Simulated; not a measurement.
# PIr2 (Fm-3m): equation of state

How stiff is PIr2 in PBE, and what volume does it want? The cell is scaled to several volumes.

Everything below comes from runs of the program. Logs are shortened: lines on timing, memory, paths and dates and some standing lists are left out, and cuts for length are marked.

**1. Starting point**

It takes space group Fm-3m (No. 225, cubic). Conventional cell: a = 5.535 Å, b = 5.535 Å, c = 5.535 Å, α = 90.00°, β = 90.00°, γ = 90.00°. Ir (site symmetry -43m) is surrounded by 4 P at 2.40 Å. Around P (site symmetry m-3m) lie 8 Ir at 2.40 Å.

**2. Single point, PBE, 13.28 Å³/atom (volume scaled by 0.94)**

input.yaml

```yaml
crystal:
  lattice:
    - [0.0, 2.7110045559, 2.7110045559]
    - [2.7110045559, 0.0, 2.7110045559]
    - [2.7110045559, 2.7110045559, 0.0]
  atoms:
    - { symbol: Ir, position: [0.75, 0.75, 0.75] }
    - { symbol: Ir, position: [0.25, 0.25, 0.25] }
    - { symbol: P, position: [0.0, 0.0, 0.0] }
hamiltonian:
  xc: pbe
  pseudopotentials: { kind: paw }
kpoints:
  mp_grid: { grid: [8, 8, 8] }
scf:
  occupations: { method: fermi_dirac, width: 0.05 }
output:
  forces: true
  stress: true
  eigenvalues: true
  write_density: true
  write_potential: true
  elf: true
  volumetric_format: npy
```

Potentials or basis: built-in PAW.

Launch:

```console
$ dft run input.yaml --threads 2 --pin off --max-ram 5120MiB --backend cpu --events-out ev --progress --plain --runs-dir out
```

Output:

```text
Warning: RAYON_NUM_THREADS=2 ignored (pool sized by the plan → 2); use --threads N
Engine: dft, aarch64-unknown-linux-gnu
Pseudopotentials: kind: paw
Pseudopotential: Ir, paw, valence charge 17, recommended cutoff 420 eV (normal), Ir.paw
Pseudopotential: P, paw, valence charge 5, recommended cutoff 420 eV (normal), P.paw
Functional definition: PBE
  parameter kappa = 0.804
  parameter beta = 0.06672455060314922
  exchange = pbe_x(kappa = kappa, mu = beta*pi^2/3)
  correlation = pbe_c(beta = beta)
Crystal: 3 atoms, lattice volume = 39.849 Å³
Basis set: ecut = 420 eV, 749 PW (Γ), exchange–correlation on 54×54×54 points (8 copies of the dense FFT grid, shifted against one another)
Bands: 24, of which v1, the nominal top of the filled ones, is band 20 counted from 1 (19 counted from 0)
Symmetry: 48 space group operations
Space group: Fm-3m (ITA 225), of the structure as read, at distance tolerance 3.4e-5 Å
k-points: 29 of 512
Non-local potential: Ir, projectors of the file, l = 0: 3, l = 1: 2, l = 2: 2, l = 3: 1
Non-local potential: P, projectors of the file, l = 0: 2, l = 1: 2, l = 2: 2
PAW form: soft (Blöchl's): semilocal exchange-correlation on the pseudo side does not see the compensation charge
PAW one-centre angular grid: Ir, 590 points (default); XC on 64 Gauss nodes
PAW one-centre angular grid: P, 110 points (default); XC on 64 Gauss nodes
Initial density: superposition of atomic densities (neutral atoms: chi_scale 0, normalization atom), corrected by the library's trained network
Initial wavefunctions: pseudopotential atomic-orbital guess
Functional: x = pbe(κ = 0.804, μ = 0.2195149727645171), c = pbe(β = 0.06672455060314922)
SCF iter   1: F=—  HF=-24627.169032 eV  |F-HF|=—  |Δ(HF+E_count)|=         —  Δρ=4.40e-3  dr2=4.79e-3  ethr=1.77e-3  ⟨swp⟩=5.9  Hψ=3033  notcnv=0
preconditioner: auto → none  [insulator: Δε(μ)=0.115 eV  Ē_g=9.216 eV  σ=0.050 eV  W_gap=0.50  n_scr=14 (ndim 8)  ℏωp=28.2 eV  f_vac=0.001  D(μ)=0.47/eV (n_scr^D=0)  ε∞_Penn≈10.4]
SCF iter   2: F=—  HF=-24627.168326 eV  |F-HF|=—  |Δ(HF+E_count)|=   7.06e-4  Δρ=1.85e-3  dr2=3.50e-4  ethr=1.23e-5  ⟨swp⟩=2.0  Hψ=1281  notcnv=0
SCF iter   3: F=—  HF=-24627.168388 eV  |F-HF|=—  |Δ(HF+E_count)|=   6.24e-5  Δρ=6.03e-4  dr2=3.49e-5  ethr=8.98e-7  ⟨swp⟩=2.3  Hψ=980  notcnv=0
SCF iter   4: F=—  HF=-24627.168400 eV  |F-HF|=—  |Δ(HF+E_count)|=   1.17e-5  Δρ=7.30e-5  dr2=5.86e-7  ethr=8.96e-8  ⟨swp⟩=2.0  Hψ=974  notcnv=0
iter 5 did not close the SCF: its close was put off for the readings that it lacked (scf_convergence_deferred on its scf_iter line)
SCF iter   5: F=-24627.168401 eV  HF=-24627.168401 eV  |F-HF|=8.37e-9  |Δ(HF+E_count)|=   7.48e-7  Δρ=9.44e-6  dr2=1.17e-8  ethr=1.50e-9  ⟨swp⟩=2.0  Hψ=1195  notcnv=0
SCF iter   6: F=-24627.168401 eV  HF=-24627.168401 eV  |F-HF|=4.26e-10  |Δ(HF+E_count)|=   1.15e-8  Δρ=1.28e-6  dr2=5.19e-10  ethr=3.00e-11  ⟨swp⟩=6.6  Hψ=4200  notcnv=0
SCF 1 converged in 6 iterations: F = -24627.168401 eV  dr2 = 5.19e-10
SCF converged after 6 iterations
Free energy (F): -24627.168401 eV
Harris-Foulkes:  -24627.168401 eV  (|F-HF|=4.26e-10)
Internal energy: -24627.163758 eV  (E = F + TS)
E sigma→0 (E₀):  -24627.166079 eV
Entropy (-TS):   -0.004642 eV (-1.547 meV/atom)
Fermi energy:    22.429328 eV
--- Per-component energies (eV) ---
  E_band       = -203.086874
  E_kinetic    = 1339.163156
  E_local      = -2728.342828  (includes V_loc(G=0)·N_el)
  E_nonlocal   = 177.971638
  E_hartree    = 1076.401299
  E_xc         = -604.830382
  E_vxc        = -670.908153  (∫ρ·V_xc dr)
  E_paw        = -19017.900354  (= ΣΔE_a)
  E_vpaw       = -473.774549  (= ΣTr[D̂ρ^β])
  E_aug_tail   = 0.000121  (compensation charges beyond the density's cutoff)
  E_ewald      = -4869.626409
  E_smearing   = -0.004642  (= −TS)
  E_closure    = 0.000000  (closes the sum)
  Σ components = -24627.168401   (vs F -24627.168401, Δ=0.00e0)
--- Forces (eV/Å), atoms counted from 1 ---
  atom   1  Ir     0.00000000    -0.00000000     0.00000000
  atom   2  Ir     0.00000000    -0.00000000     0.00000000
  atom   3  P     -0.00000000     0.00000000     0.00000000
  max |Σ_I F_I| component: 8.33e-17 eV/Å
--- Stress (GPa, compression-positive) ---
       30.928025       0.000000       0.000000
        0.000000      30.928025       0.000000
       -0.000000       0.000000      30.928025
  P = ⅓ Tr σ = 30.9280 GPa (309.280 kbar)
--- Band table (eV; the first three rows and the last of 29) ---
  k-point 0: bands = ["-69.9063", "-69.8364", "-27.0413", "-27.0413", "-27.0413", "-26.6889", "-26.6889", "-26.6889", "7.3328", "14.1992", "14.1992", "14.1992", "15.9004", "15.9004", "21.8153", "21.8153", "21.8153", "22.9741", "24.2540", "24.2540", "27.1469", "27.1469", "27.1469", "27.5575"]
  k-point 1: bands = ["-69.9036", "-69.8390", "-27.0305", "-27.0287", "-27.0287", "-26.7055", "-26.7032", "-26.7032", "7.5491", "14.1357", "14.3455", "14.3455", "16.0914", "16.0914", "21.3591", "21.5151", "21.5151", "23.3957", "23.3957", "23.5097", "25.5720", "27.0390", "27.0390", "27.8868"]
  k-point 2: bands = ["-69.8960", "-69.8466", "-26.9986", "-26.9924", "-26.9924", "-26.7510", "-26.7433", "-26.7433", "8.1188", "14.0595", "14.7474", "14.7474", "16.6545", "16.6545", "20.3715", "20.7012", "20.7012", "21.9230", "21.9230", "22.8823", "24.8852", "27.0939", "27.0939", "28.5681"]
  k-point 28: bands = ["-69.8713", "-69.8713", "-27.1277", "-27.1191", "-26.8743", "-26.8743", "-26.6307", "-26.6262", "9.5317", "14.3671", "14.3671", "16.3052", "17.7073", "17.7073", "18.0441", "19.6042", "19.6042", "20.4357", "20.8862", "21.3026", "24.4557", "24.4557", "30.1909", "30.1909"]
```

It took 0.98 s on 2 threads of Arm Neoverse V2, shared host; peak memory 0.31 GiB.

Results:

```yaml
Free_energy: -24627.1684 eV
Pressure: 30.9 GPa
Band_gap_on_the_k_mesh: none (metal or under the smearing width)
```

**3. Single point, PBE, 13.57 Å³/atom (volume scaled by 0.96)**

input.yaml, as its differences from that of step 2:

```diff
@@ -2,5 +2,5 @@
   lattice:
-    - [0.0, 2.7110045559, 2.7110045559]
-    - [2.7110045559, 0.0, 2.7110045559]
-    - [2.7110045559, 2.7110045559, 0.0]
+    - [0.0, 2.7300967663, 2.7300967663]
+    - [2.7300967663, 0.0, 2.7300967663]
+    - [2.7300967663, 2.7300967663, 0.0]
   atoms:
```

Potentials or basis: built-in PAW.

Launch:

```console
$ dft run input.yaml --threads 2 --pin off --max-ram 5120MiB --backend cpu --events-out ev --progress --plain --runs-dir out
```

It took 1 s on 2 threads of Arm Neoverse V2, shared host; peak memory 0.31 GiB.

The run converged. Its results:

```
Free energy            : -24627.3093 eV
Pressure               : 22.5 GPa
Band gap on the k mesh : none (metal or under the smearing width)
```

**4. Single point, PBE, 13.85 Å³/atom (volume scaled by 0.98)**

input.yaml, as its differences from that of step 3:

```diff
@@ -2,5 +2,5 @@
   lattice:
-    - [0.0, 2.7300967663, 2.7300967663]
-    - [2.7300967663, 0.0, 2.7300967663]
-    - [2.7300967663, 2.7300967663, 0.0]
+    - [0.0, 2.7489256148, 2.7489256148]
+    - [2.7489256148, 0.0, 2.7489256148]
+    - [2.7489256148, 2.7489256148, 0.0]
   atoms:
@@ -20,5 +20 @@
   eigenvalues: true
-  write_density: true
-  write_potential: true
-  elf: true
-  volumetric_format: npy
```

Potentials or basis: built-in PAW.

Launch:

```console
$ dft run input.yaml --threads 2 --pin off --max-ram 5120MiB --backend cpu --events-out ev --progress --plain --runs-dir out
```

Output:

```text
Warning: RAYON_NUM_THREADS=2 ignored (pool sized by the plan → 2); use --threads N
[... 9 set-up lines as earlier in the session ...]
Crystal: 3 atoms, lattice volume = 41.545 Å³
Basis set: ecut = 420 eV, 869 PW (Γ), exchange–correlation on 54×54×54 points (8 copies of the dense FFT grid, shifted against one another)
Bands: 24, of which v1, the nominal top of the filled ones, is band 20 counted from 1 (19 counted from 0)
[... 1 set-up line as earlier in the session ...]
Space group: Fm-3m (ITA 225), of the structure as read, at distance tolerance 3.5e-5 Å
k-points: 29 of 512
[... 8 set-up lines as earlier in the session ...]
SCF iter   1: F=—  HF=-24627.407506 eV  |F-HF|=—  |Δ(HF+E_count)|=         —  Δρ=3.95e-3  dr2=3.13e-3  ethr=1.77e-3  ⟨swp⟩=5.7  Hψ=3028  notcnv=0
preconditioner: auto → Kerker (q_TF=auto, 2.700 Å⁻¹)  [metal: Δε(μ)=0.115 eV  Ē_g=8.796 eV  σ=0.050 eV  W_gap=0.48  n_scr=14 (ndim 8)  ℏωp=27.6 eV  f_vac=0.002  D(μ)=0.53/eV (n_scr^D=0)]
SCF iter   2: F=—  HF=-24627.407703 eV  |F-HF|=—  |Δ(HF+E_count)|=   1.97e-4  Δρ=2.10e-3  dr2=7.47e-4  ethr=8.02e-6  ⟨swp⟩=2.1  Hψ=1266  notcnv=0
SCF iter   3: F=—  HF=-24627.407893 eV  |F-HF|=—  |Δ(HF+E_count)|=   1.90e-4  Δρ=4.06e-4  dr2=7.61e-5  ethr=1.92e-6  ⟨swp⟩=2.3  Hψ=942  notcnv=0
SCF iter   4: F=—  HF=-24627.407886 eV  |F-HF|=—  |Δ(HF+E_count)|=   7.79e-6  Δρ=1.29e-4  dr2=7.88e-6  ethr=1.95e-7  ⟨swp⟩=2.1  Hψ=966  notcnv=0
SCF iter   5: F=—  HF=-24627.407887 eV  |F-HF|=—  |Δ(HF+E_count)|=   1.55e-6  Δρ=3.11e-5  dr2=3.67e-7  ethr=2.02e-8  ⟨swp⟩=2.0  Hψ=979  notcnv=0
SCF iter   6: F=-24627.407887 eV  HF=-24627.407887 eV  |F-HF|=2.97e-9  |Δ(HF+E_count)|=   2.12e-7  Δρ=6.05e-6  dr2=1.59e-8  ethr=2.56e-10  ⟨swp⟩=6.2  Hψ=2780  notcnv=0
SCF 1 converged in 6 iterations: F = -24627.407887 eV  dr2 = 1.59e-8
SCF converged after 6 iterations
Free energy (F): -24627.407887 eV
Harris-Foulkes:  -24627.407887 eV  (|F-HF|=2.97e-9)
Internal energy: -24627.402779 eV  (E = F + TS)
E sigma→0 (E₀):  -24627.405333 eV
Entropy (-TS):   -0.005109 eV (-1.703 meV/atom)
Fermi energy:    21.292827 eV
--- Per-component energies (eV) ---
  E_band       = -240.410032
  E_kinetic    = 1333.587182
  E_local      = -2821.451533  (includes V_loc(G=0)·N_el)
  E_nonlocal   = 177.423414
  E_hartree    = 1105.728081
  E_xc         = -602.851816
  E_vxc        = -668.263646  (∫ρ·V_xc dr)
  E_paw        = -19017.387668  (= ΣΔE_a)
  E_vpaw       = -473.165540  (= ΣTr[D̂ρ^β])
  E_aug_tail   = 0.000129  (compensation charges beyond the density's cutoff)
  E_ewald      = -4802.450568
  E_smearing   = -0.005109  (= −TS)
  E_closure    = 0.000000  (closes the sum)
  Σ components = -24627.407887   (vs F -24627.407887, Δ=0.00e0)
--- Forces (eV/Å), atoms counted from 1 ---
  atom   1  Ir    -0.00000000     0.00000000     0.00000000
  atom   2  Ir    -0.00000000     0.00000000     0.00000000
  atom   3  P     -0.00000000     0.00000000    -0.00000000
  max |Σ_I F_I| component: 5.55e-17 eV/Å
--- Stress (GPa, compression-positive) ---
       14.940890      -0.000000      -0.000000
        0.000000      14.940890      -0.000000
       -0.000000       0.000000      14.940890
  P = ⅓ Tr σ = 14.9409 GPa (149.409 kbar)
--- Band table (eV; the first three rows and the last of 29) ---
  k-point 0: bands = ["-70.9433", "-70.8860", "-28.0374", "-28.0374", "-28.0374", "-27.7330", "-27.7330", "-27.7330", "6.5889", "13.4711", "13.4711", "13.4711", "15.1496", "15.1496", "20.7074", "20.7074", "20.7074", "21.7527", "22.9782", "22.9782", "25.8009", "25.8009", "25.8009", "26.3064"]
  k-point 1: bands = ["-70.9411", "-70.8882", "-28.0278", "-28.0264", "-28.0264", "-27.7470", "-27.7452", "-27.7452", "6.7924", "13.3981", "13.6080", "13.6080", "15.3300", "15.3300", "20.2802", "20.4285", "20.4285", "22.1901", "22.1901", "22.2605", "24.3163", "25.6835", "25.6836", "26.5870"]
  k-point 2: bands = ["-70.9349", "-70.8944", "-27.9999", "-27.9949", "-27.9949", "-27.7858", "-27.7796", "-27.7796", "7.3283", "13.2939", "13.9824", "13.9824", "15.8620", "15.8620", "19.3517", "19.6690", "19.6690", "20.8143", "20.8143", "21.7319", "23.5582", "25.7144", "25.7144", "27.2702"]
  k-point 28: bands = ["-70.9146", "-70.9146", "-28.1099", "-28.1028", "-27.8924", "-27.8924", "-27.6832", "-27.6796", "8.6734", "13.5473", "13.5473", "15.5016", "16.8292", "16.8292", "17.1105", "18.6425", "18.6425", "19.4281", "19.8434", "20.2292", "23.1792", "23.1792", "28.7767", "28.7767"]
```

It took 0.76 s on 2 threads of Arm Neoverse V2, shared host; peak memory 0.31 GiB.

What came out:

- Free energy: -24627.4079 eV
- Pressure: 14.9 GPa
- Band gap on the k mesh: none (metal or under the smearing width)

**5. Single point, PBE, 14.13 Å³/atom**

input.yaml, as its differences from that of step 4:

```diff
@@ -2,5 +2,5 @@
   lattice:
-    - [0.0, 2.7489256148, 2.7489256148]
-    - [2.7489256148, 0.0, 2.7489256148]
-    - [2.7489256148, 2.7489256148, 0.0]
+    - [0.0, 2.7675, 2.7675]
+    - [2.7675, 0.0, 2.7675]
+    - [2.7675, 2.7675, 0.0]
   atoms:
```

Launch:

```console
$ dft run input.yaml --threads 2 --pin off --max-ram 5120MiB --backend cpu --events-out ev --progress --plain --runs-dir out
```

Run time: 0.77 s. Hardware: 2 threads of Arm Neoverse V2, shared host; peak memory 0.31 GiB.

It converged, with:

* Free energy: -24627.4688 eV
* Pressure: 8.2 GPa
* Band gap on the k mesh: none (metal or under the smearing width)

**6. Single point, PBE, 14.41 Å³/atom (volume scaled by 1.02)**

input.yaml, as its differences from that of step 5:

```diff
@@ -2,5 +2,5 @@
   lattice:
-    - [0.0, 2.7675, 2.7675]
-    - [2.7675, 0.0, 2.7675]
-    - [2.7675, 2.7675, 0.0]
+    - [0.0, 2.7858283487, 2.7858283487]
+    - [2.7858283487, 0.0, 2.7858283487]
+    - [2.7858283487, 2.7858283487, 0.0]
   atoms:
```

Potentials or basis: built-in PAW.

Launch:

```console
$ dft run input.yaml --threads 2 --pin off --max-ram 5120MiB --backend cpu --events-out ev --progress --plain --runs-dir out
```

Wall time 0.77 s (2 threads of Arm Neoverse V2, shared host); peak memory 0.3 GiB.

The run converged. Its results:

```yaml
Free_energy: -24627.4963 eV
Pressure: 2.2 GPa
Band_gap_on_the_k_mesh: none (metal or under the smearing width)
```

**7. Single point, PBE, 14.70 Å³/atom (volume scaled by 1.04)**

input.yaml, as its differences from that of step 6:

```diff
@@ -2,5 +2,5 @@
   lattice:
-    - [0.0, 2.7858283487, 2.7858283487]
-    - [2.7858283487, 0.0, 2.7858283487]
-    - [2.7858283487, 2.7858283487, 0.0]
+    - [0.0, 2.8039186501, 2.8039186501]
+    - [2.8039186501, 0.0, 2.8039186501]
+    - [2.8039186501, 2.8039186501, 0.0]
   atoms:
```

Launch:

```console
$ dft run input.yaml --threads 2 --pin off --max-ram 5120MiB --backend cpu --events-out ev --progress --plain --runs-dir out
```

It took 0.76 s on 2 threads of Arm Neoverse V2, shared host; peak memory 0.31 GiB.

Results (log left out):

```yaml
Free_energy: -24627.4938 eV
Pressure: -3.1 GPa
Band_gap_on_the_k_mesh: none (metal or under the smearing width)
```

**8. Single point, PBE, 14.98 Å³/atom (volume scaled by 1.06)**

input.yaml, as its differences from that of step 7:

```diff
@@ -2,5 +2,5 @@
   lattice:
-    - [0.0, 2.8039186501, 2.8039186501]
-    - [2.8039186501, 0.0, 2.8039186501]
-    - [2.8039186501, 2.8039186501, 0.0]
+    - [0.0, 2.8217784861, 2.8217784861]
+    - [2.8217784861, 0.0, 2.8217784861]
+    - [2.8217784861, 2.8217784861, 0.0]
   atoms:
```

Launch:

```console
$ dft run input.yaml --threads 2 --pin off --max-ram 5120MiB --backend cpu --events-out ev --progress --plain --runs-dir out
```

It took 0.78 s on 2 threads of Arm Neoverse V2, shared host; peak memory 0.31 GiB.

Results (log left out):

| Property | Result |
| --- | --- |
| Free energy | -24627.4648 eV |
| Pressure | -7.8 GPa |
| Band gap on the k mesh | none (metal or under the smearing width) |

**9. Equation of state, PBE**

Potentials or basis: built-in PAW.

No new run: the results of the series are fitted here.

What came out:

| Property | Result |
| --- | --- |
| Equilibrium volume | 14.53 Å³/atom |
| Bulk modulus | 277 GPa |
| Pressure derivative of the bulk modulus | 4.9 |

Energy against volume, from the lowest point:
```
volume (Å³/atom)  energy (meV/atom)
          13.283             109.29
          13.566              62.34
          13.848              29.46
          14.131               9.15
          14.414               0.00
          14.696               0.83
          14.979              10.51
```

Spin-orbit coupling is left out, which matters for the levels of Ir. PBE usually gives volumes a little too large and moduli too small.
